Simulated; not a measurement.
Calculated gradients around a point defect for SnO2 with Si replacing Sn

Defect: Si replacing Sn, neutral cell, 36 atoms; a supercell of SnO2 (rutile type, P4_2/mnm) built from a refined structure from the COD, with the ions relaxed around the defect (PBE).

Space group Pmmm (No. 47); a = 6.7005, b = 6.7005, c = 9.5595 Å.

| site | Wyckoff | site symmetry | x | y | z |
| --- | --- | --- | --- | --- | --- |
| Si | 1a | mmm | 0.0000 | 0.0000 | 0.0000 |
| Sn2 | 2q | mm2 | 0.0000 | 0.0000 | 0.3248 |
| Sn4 | 1f | mmm | 0.5000 | 0.5000 | 0.0000 |
| Sn5 | 2t | mm2 | 0.5000 | 0.5000 | 0.3323 |
| Sn7 | 2s | mm2 | 0.5000 | 0.0000 | 0.1618 |
| Sn8 | 1d | mmm | 0.5000 | 0.0000 | 0.5000 |
| Sn10 | 2r | mm2 | 0.0000 | 0.5000 | 0.1619 |
| Sn11 | 1g | mmm | 0.0000 | 0.5000 | 0.5000 |
| O13 | 2i | 2mm | 0.2884 | 0.0000 | 0.0000 |
| O14 | 4w | .m. | 0.3055 | 0.0000 | 0.3314 |
| O16 | 2k | 2mm | 0.8025 | 0.5000 | 0.0000 |
| O17 | 4x | .m. | 0.8075 | 0.5000 | 0.3297 |
| O19 | 4v | m.. | 0.5000 | 0.3052 | 0.1662 |
| O20 | 2p | m2m | 0.5000 | 0.3064 | 0.5000 |
| O22 | 4u | m.. | 0.0000 | 0.8186 | 0.1441 |
| O23 | 2n | m2m | 0.0000 | 0.8068 | 0.5000 |

One atom of each set is listed.

All values are calculated (DFT, PBE, plane waves and PAW, scalar-relativistic, 420 eV cutoff, Γ-centred 3×3×2 k-points, Fermi–Dirac smearing 0.01 eV), not measured.

C_Q = eQV_zz/h, which is 24.18 MHz for Q = 1 b and V_zz = 10²¹ V/m²; η = (V_xx − V_yy)/V_zz.

Moments used: Q(17O) = -25.58 mb. A dash for C_Q marks nuclei without such a moment.

The last gradient column comes from a run on the pure host: its own cell of 6 atoms at the same lattice, PBE, 7×7×10 k-points, ions relaxed with PBE. Small differences can come from the two k-meshes. Its pressure is 11 GPa.

Question: List the sites by distance from the defect with their parameters.

Answer: The run is not spin-polarised.

| site | atoms alike | distance (Å) | to the next image (Å) | V_zz (10²¹ V/m²) | η | C_Q (MHz) | V_zz (η) in the pure host |
| --- | --- | --- | --- | --- | --- | --- | --- |
| Si | 1 | 0.00 | 6.70 | 2.53 | 0.49 | – | Sn 5.70 (0.53) |
| O22 | 4 | 1.84 | 5.66 | -11.29 | 0.35 | 6.98 | -10.59 (0.14) |
| O13 | 2 | 1.93 | 4.77 | -12.04 | 0.43 | 7.45 | -10.59 (0.14) |
| Sn2 | 2 | 3.10 | 6.45 | 10.30 | 0.06 | – | 5.70 (0.53) |
| O16 | 2 | 3.60 | 3.60 | -11.54 | 0.15 | 7.14 | -10.59 (0.14) |
| Sn7 | 2 | 3.69 | 3.69 | 4.31 | 0.28 | – | 5.70 (0.53) |
| Sn10 | 2 | 3.69 | 3.69 | -8.12 | 0.69 | – | 5.70 (0.53) |
| O14 | 4 | 3.77 | 5.63 | -10.64 | 0.26 | 6.58 | -10.59 (0.14) |
| O19 | 4 | 4.23 | 4.23 | -10.81 | 0.17 | 6.68 | -10.59 (0.14) |
| Sn8 | 1 | 5.84 | 5.84 | 5.84 | 0.46 | – | 5.70 (0.53) |
| O20 | 2 | 6.19 | 6.19 | -10.59 | 0.13 | 6.55 | -10.59 (0.14) |

The nearest sites are listed, then the nearest (where missing) and the farthest of each element: 11 of 16 sites, with |V_zz| up to 11.30 on the others.

Against the pure host, among the host's own atoms, the gradient tensor moves most on Sn10 at 3.69 Å, by 8.18 along its most changed direction (V_zz from 5.70 to -8.12, now along another axis); on O20, the farthest listed (6.19 Å), it moves by 0.06. On Sn10 the largest value lies along another axis than in the host, so the two V_zz can't be compared directly.

The impurity has 6 O at 1.84–1.93 Å.

The defect repeats with the cell of 36 atoms, so it feels its images. O16, Sn7, Sn10, O19, Sn8 and O20 lie about as near to a second image as to the first, so V_zz and η there (zeros too) aren't those beside a lone defect. The relaxation keeps the site symmetry mmm of the start, so the impurity can't leave its site; a start off the site could end lower. Without spin–orbit coupling (the program notes it for Sn) the gradients can shift by some per cent, and by up to a factor of two as the program warns.

The relaxation (6 steps) took 4.5 min of wall time (4.5 min of CPU time) and 1.1 GiB at its peak, on 1 thread of Arm Neoverse V1 (aarch64; 8 cores open to the job, memory cap 3.0 GiB, no GPU), a shared host with a load of 0.3 a core.
